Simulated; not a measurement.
The system is InCo3N.

```
In Co N
1.0
     3.82710    0.00000    0.00000
     0.00000    3.82710    0.00000
     0.00000    0.00000    3.82710
In Co N
1 3 1
Cartesian
  0.0000 0.0000 0.0000
  0.0000 1.9136 1.9136
  1.9136 0.0000 1.9136
  1.9136 1.9136 0.0000
  1.9136 1.9136 1.9136
```

The cell comes from a database or a generator and needn't be the stable form of this composition.

Alike in all runs: program unnamed; functional PBEsol; potentials or basis built-in PAW; cutoff 420 eV (not typed: the program's choice for these potentials); k mesh 5 × 5 × 5; occupations fermi-dirac, width 0.05 eV.

The same cell was started in several ways:

```tsv
start	free energy over the lowest (meV/atom)	net moment (μB)	site or absolute moments (μB)	gap
collinear spin, ferromagnetic start of up to 2 μB	0.0	2.62	In -0.03; Co +0.83; N +0.09	none (metal or under the smearing width)
collinear spin, random start of up to 2.14 μB	0.0	-2.62	In +0.03; Co -0.83; N -0.09	none (metal or under the smearing width)
collinear spin, ferrimagnetic start of up to 2 μB	0.0	2.62	In -0.03; Co +0.83; N +0.09	none (metal or under the smearing width)
collinear spin, antiferromagnetic start of up to 2 μB	0.0	2.62	In -0.03; Co +0.83; N +0.09	none (metal or under the smearing width)
no spin polarisation	30.2	-	-	none (metal or under the smearing width)
```

Allowing spin polarisation gains 30 meV/atom. A still lower state may exist.

Caveats: the starting moments weren't kept (some runs).

Time and hardware: 5 timed runs behind this (PBEsol single point; inputs of 5 atoms) needed 2.2 to 15 s of wall time each (median 9 s), on 2 threads of Arm Neoverse V1. Launch command: `dft run input.yaml --threads 2 --pin off --max-ram 5632MiB --backend cpu --events-out ev --progress --plain --runs-dir out`. The hosts were shared, so the times are rough. The program was a development build.
